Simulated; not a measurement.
Field gradients at the nuclei in K2HS2NO6

The cell is a structure deposited in the COD.

Space group C2/c (No. 15); a = 12.4300, b = 7.4580, c = 7.1750 Å, β = 91.18°.

| site | Wyckoff | site symmetry | x | y | z |
| --- | --- | --- | --- | --- | --- |
| K | 8f | 1 | 0.8476 | 0.1414 | 0.6427 |
| H | 4e | 2 | 0.5000 | 0.9424 | 0.7500 |
| S | 8f | 1 | 0.3988 | 0.1783 | 0.6398 |
| N | 4e | 2 | 0.5000 | 0.0770 | 0.7500 |
| O13 | 8f | 1 | 0.3282 | 0.0335 | 0.5890 |
| O17 | 8f | 1 | 0.4437 | 0.2717 | 0.4819 |
| O21 | 8f | 1 | 0.3519 | 0.2999 | 0.7723 |

One atom of each set is listed; the run and its k-mesh use a cell of 24 atoms with edges of 7.25, 7.25, 7.18 Å.

All values are calculated (DFT, PBE, plane waves and PAW, scalar-relativistic, 420 eV cutoff, Γ-centred 3×3×3 k-points, Fermi–Dirac smearing 0.02 eV), not measured.

V_zz is the principal component of the electric field gradient with the largest magnitude, η = (V_xx − V_yy)/V_zz and C_Q = eQV_zz/h.

K-39: I = 3/2, Q = 60.30 mb; 2H: I = 1, Q = 2.858 mb; 33S: I = 3/2, Q = -69.40 mb; N-14: I = 1, Q = 20.44 mb; O-17: I = 5/2, Q = -25.58 mb. Q values from Pyykkö, Mol. Phys. 116, 1328 (2018).

Q: Which values are expected at the nuclei?

A: 

```json
{"site": "K", "atoms": "4", "first shell": "9 O at 2.70–3.23 Å; also 1 K at 3.54 Å", "V_xx, V_yy, V_zz (10²¹ V/m²)": "0.30, 1.10, -1.40", "η": "0.57", "C_Q (MHz)": "-2.04"}
{"site": "H", "atoms": "2", "first shell": "1 N at 1.00 Å", "V_xx, V_yy, V_zz (10²¹ V/m²)": "-1.53, -2.37, 3.90", "η": "0.22", "C_Q (MHz)": "0.270"}
{"site": "S", "atoms": "4", "first shell": "3 O at 1.43–1.45 Å, 1 N at 1.65 Å", "V_xx, V_yy, V_zz (10²¹ V/m²)": "-2.03, -2.89, 4.92", "η": "0.18", "C_Q (MHz)": "-8.26"}
{"site": "N", "atoms": "2", "first shell": "1 H at 1.00 Å, 2 S at 1.65 Å", "V_xx, V_yy, V_zz (10²¹ V/m²)": "4.93, 7.19, -12.12", "η": "0.19", "C_Q (MHz)": "-5.99"}
{"site": "O13", "atoms": "4", "first shell": "1 S at 1.43 Å; also 3 K at 2.96–3.05 Å", "V_xx, V_yy, V_zz (10²¹ V/m²)": "-4.10, -7.35, 11.45", "η": "0.28", "C_Q (MHz)": "-7.08"}
{"site": "O17", "atoms": "4", "first shell": "1 S at 1.45 Å; also 3 K at 2.77–3.23 Å", "V_xx, V_yy, V_zz (10²¹ V/m²)": "-5.42, -6.68, 12.10", "η": "0.10", "C_Q (MHz)": "-7.48"}
{"site": "O21", "atoms": "4", "first shell": "1 S at 1.45 Å; also 3 K at 2.70–2.83 Å", "V_xx, V_yy, V_zz (10²¹ V/m²)": "-4.95, -6.74, 11.69", "η": "0.15", "C_Q (MHz)": "-7.23"}
```

At O13, O17 and O21 V_zz points along its bond to S (within 3°) in each case. At H V_zz points along its bond to N (within 1°). At N V_zz stands upright on the plane through its three neighbours (within 1°).

The calculated pressure of 7 GPa (PBE) comes largely from the unrelaxed atoms: it is 2.0 GPa once they are relaxed in the same cell. The largest force is 1.9 eV/Å, so the atoms aren't at the calculated equilibrium and relaxing them would move these values.

Cost: of two timed runs behind this (inputs of 24 atoms), the shorter needed 57 s of wall time and the longer 3.7 min, on one thread of Arm Neoverse N1. Launch command: `dft run input.yaml --threads 1 --pin off --max-ram 3072MiB --backend cpu --events-out ev --progress --plain --runs-dir out`. The hosts were shared with other jobs. The program was a development build.
